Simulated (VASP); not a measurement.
Runs of VASP 6.6.1 on KNbO3. Symmetry: Pm-3m, No. 221, cubic system. The conventional cell has a = 4.029 Å, b = 4.029 Å, c = 4.029 Å, α = 90.00°, β = 90.00°, γ = 90.00°. Nb (site symmetry m-3m) has 6 O at 2.01 Å as nearest neighbours. Around K (site symmetry m-3m) lie 12 O at 2.85 Å. O (site symmetry 4/mmm) has 2 Nb at 2.01 Å as nearest neighbours. Measurements of this composition are mostly on another form, of space group No. 38.

| task | level | potentials or basis | spin | U | cell | k mesh | cutoff (eV) | smearing | LDAUTYPE | hund's J | optimiser | gap on the mesh (eV) | pressure (GPa) | relaxed volume (Å³/atom) |
| --- | --- | --- | --- | --- | --- | --- | --- | --- | --- | --- | --- | --- | --- | --- |
| relaxation of cell and atoms | PBEsol+D3(BJ)+U | VASP PAW PBE potentials, release 64 (Nb_sv, K_sv, O) | SOC, no magnetisation | Nb d U = 7 eV, J = 0.5 eV | relaxed | 5 × 5 × 5 | 600 | fermi-dirac 0.1 eV | 1 | 0.5 | FIRE | - | 0.0 | 12.77 |
| single point | PBEsol+D4+U | VASP PAW PBE potentials, release 64 (Nb_pv, K_pv, O) | off | Nb d U = 8 eV | as given | 7 × 7 × 7 | 500 | gaussian 0.01 eV | - | - | - | (b) | 6.1 | - |
| single point | LDA | VASP PAW LDA potentials, release 64 (Nb_pv, K_sv, O) | off | - | as given | 7 × 7 × 7 | 520 | gaussian 0.05 eV | - | - | - | 1.43 | (a) | - |
| relaxation of cell and atoms | BLYP | VASP PAW PBE potentials, release 64 (Nb_sv_GW, K_sv_GW, O_GW) | SOC, no magnetisation | - | relaxed | 5 × 5 × 5 | 680 | fermi-dirac 0.02 eV | - | - | BFGS | - | 0.1 | 13.39 |
| density of states | TPSS+D3 | VASP PAW PBE potentials, release 64 (Nb_sv, K_sv, O) | SOC, no magnetisation | - | cell strained at random at fixed volume | 5 × 5 × 5 | 520 | tetrahedron | - | - | - | - | -3.3 | - |

Problem. Estimate the missing entries.

Solution. (a) -5.6; (b) 2.52.

Caveats: the PAW data sets were made with another functional, which shifts forces and pressure a little (some runs); an odd mesh through Γ misses points on the zone boundary, where band edges often lie (some runs).

A k mesh can miss the band edges, and rows without SOC leave out spin-orbit coupling on Nb.

The runs don't all hold the same shells in valence.

Runs at the PBE level aren't shown here.

Timing: 5 timed runs behind this (inputs of 5 atoms) took 21 s to 35 min of wall time each (median 16 min), on one MPI rank of AMD EPYC 9R45 (Zen 5). For example: PBEsol+D4+U single point, 21 s; LDA single point, 51 s; BLYP cell relaxation with spin-orbit coupling, 16 min; PBEsol+D3(BJ)+U cell relaxation with spin-orbit coupling, 31 min. Launch command of the longest: `mpirun -np 1 vasp_ncl > vasp.out`. The times give a sense of scale, and aren't a controlled comparison. The hosts were shared with other jobs, which can slow a run.
